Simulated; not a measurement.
# AlN: from supercell energies to defect levels (Ni on the Al site)

Method: DFT PBE, scalar-relativistic, plane waves, PAW. Run with 420 eV cutoff, 2×2×2 k-mesh, shifted by half a step, Gaussian smearing of 0.01 eV, collinear spin.

Host crystal, relaxed:

```
Al N
1.0
     0.00000    2.20159    2.20159
     2.20159    0.00000    2.20159
     2.20159    2.20159    0.00000
Al N
1 1
Cartesian
  0.0000 0.0000 0.0000
  3.3024 3.3024 3.3024
```

The Ni on the Al site was set at (0.000, 0.000, 0.000) of the host cell, in a supercell of 32 sites (341 Å³), relaxed at fixed cell in each charge q, from a start with the atoms near it displaced at random. The host's Kohn–Sham gap is 3.31 eV and its static dielectric constant 8.7 (mean). For each charge: the supercell's free energy over the neutral one with q electrons exchanged at the valence band top, F(q) − F(0) + qE_v; the image-charge term; and the term that aligns the potential far from the defect with the host's.

| q | F(q) − F(0) + qE_v (eV) | image charge (eV) | alignment (eV) |
| --- | --- | --- | --- |
| +1 | -0.803 | 0.344 | 0.182 |
| 0 | 0.000 | 0.000 | 0.000 |
| -1 | 2.014 | 0.344 | -0.227 |

Question: Add the terms and find the levels between neighbouring charges, ε(q/q′) = [A(q′) − A(q)]/(q − q′), with and without the two corrections.

Answer: A(q): -0.277 eV for +1, 0.000 eV for 0, 2.130 eV for -1.
```csv
level,corrected (eV over E_v),uncorrected (eV)
(+1/0),0.28,0.80
(0/-1),2.13,2.01
```

As a check, a point charge in a simple cubic cell of this volume has q²αe²/(2εL) = 0.338 q² eV (e² = 14.40 eV Å, α = 2.837, L = 6.99 Å); the shape of the real cell can change it somewhat. The term grows as q², so it pushes donor levels down and acceptor levels up. The program doubts the alignment for q = +1, -1, so levels beside it are uncertain by about that term.

Question: Which of these charges is lowest with the Fermi level at the valence band top, at mid-gap and at the conduction band bottom?

Answer: The line A(q) + qE_F that lies lowest gives the charge: +1 at E_F = 0.00 eV, 0 at E_F = 1.66 eV, -1 at E_F = 3.31 eV. In charge +1 the cell has partly filled levels, from a carrier spread over the host's bands, a defect level that the small cell broadens into a band, or a degenerate defect level, so the levels beside it are doubtful. Charges beyond those computed could lie lower near the band edges.

Question: The neutral defect forms at 4.98 eV with atoms taken from and returned to the elements. What are the formation energies at those three Fermi levels, and what share of sites would hold the defect at 1200 K with E_F at mid-gap, if the host still stood at that temperature?

Answer: E_f = E_f(0) + A(q) + qE_F = 4.70, 4.98, 3.80 eV. In the dilute limit the share is exp(−E_f/k_BT) = exp(−4.979/0.1034) = 1.2×10⁻²¹, leaving out degeneracy and vibrational entropy. Both elements stand at their elemental potentials, a limit that the host or competing compounds often put out of reach. The small cell and the narrow Kohn–Sham gap leave errors of tenths of an eV or more, which change the share by orders of magnitude.

This zinc-blende form isn't the usual stable structure of the compound.

Run times: 7 of the runs behind this took 1.1 s to 2.5 min of wall time each (median 17 s), on 1 to 4 threads of AMD EPYC 9R45 (Zen 5) or Arm Neoverse V1 (where recorded). Of these: PBE single point, 1.1 s on 4 threads; PBE relaxation (3 runs), 63 s to 2.5 min each on 4 threads. Launch command of the longest: `dft run input.yaml --threads 4 --pin off --max-ram 10240MiB --backend cpu --events-out ev --progress --plain --runs-dir out`. The times give a sense of scale, and aren't a controlled comparison. Some machines were shared with other jobs. The program was a development build.
